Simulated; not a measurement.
**GaN: moving Ga off its site**

GaN, P6_3mc, a = 3.180 Å, c = 5.166 Å (as given, not relaxed at this level: 7.3 GPa, forces to 0.14 eV/Å). The program: PBE, PAW, 420 eV, Γ-centred 12×12×6 mesh on 4 atoms, Gaussian smearing 0.05 eV; no spin polarisation.

```
CELL_PARAMETERS angstrom
3.18000 0.00000 0.00000
-1.59000 2.75396 0.00000
0.00000 0.00000 5.16600
ATOMIC_POSITIONS crystal
Ga 0.33333 0.66667 0.00000
Ga 0.66667 0.33333 0.50000
N 0.33333 0.66667 0.37500
N 0.66667 0.33333 0.87500
```

Atom 1 (Ga) moves by x along the unit vector (0.000, 0.000, 1.000), with its periodic images; all else is held. y is the free energy of the cell over the start, F the force along the path summed over the moved atoms.

| x (Å) | y (meV) | F (eV/Å) |
| --- | --- | --- |
| -0.300 | 621.8 | 3.45 |
| -0.240 | 424.3 | 3.11 |
| -0.180 | 252.1 | 2.60 |
| -0.120 | 115.8 | 1.91 |
| -0.060 | 27.3 | 1.01 |
| 0.000 | 0.0 | -0.14 |
| 0.120 | 193.8 | -3.32 |
| 0.180 | 455.5 | -5.48 |
| 0.240 | 861.8 | -8.15 |
| 0.300 | ? | ? |

**Question.** Fit y = c1 x + c2 x² + c3 x³ to the energies of the other rows, give the force constant, and predict energy and force of the missing row.

**Answer.** Least squares on the rows shown. y = 173.94 x + 11140 x² + 12360 x³. The force constant is 2 c2 = 22.3 eV/Å², for the cell as given, at 7.3 GPa (for all images moving together, not for a lone atom). The force −dy/dx at the missing row is -10.20 eV/Å (computed -11.47). With a term in x⁴ added, the coefficient of x² becomes 10648, 4 % less, which shows how far this figure hangs on the form. At x = 0.300 the fit asked for gives 1388.5 meV. The run gave 1446.8 meV, so the fit is 58.3 meV too low, 4 % of the span of the series, against an rms of 6.1 meV on the fitted rows. The row lies outside the fitted range. With a term in x⁴ added, a fit to the same known rows predicts 1436.3 meV, so most of the miss is curvature that the known rows already hold.

Time and hardware: 10 of the runs behind this (PBE single point; inputs of 4 atoms) took 2.5 to 3.8 s of wall time each (median 2.9 s), on 2 threads of Arm Neoverse V2 or Intel Xeon Platinum 8488C (Sapphire Rapids). Launch command: `dft run input.yaml --threads 2 --pin off --max-ram 5120MiB --backend cpu --events-out ev --progress --plain --runs-dir out`. The hosts were shared with other jobs. The program was a development build.
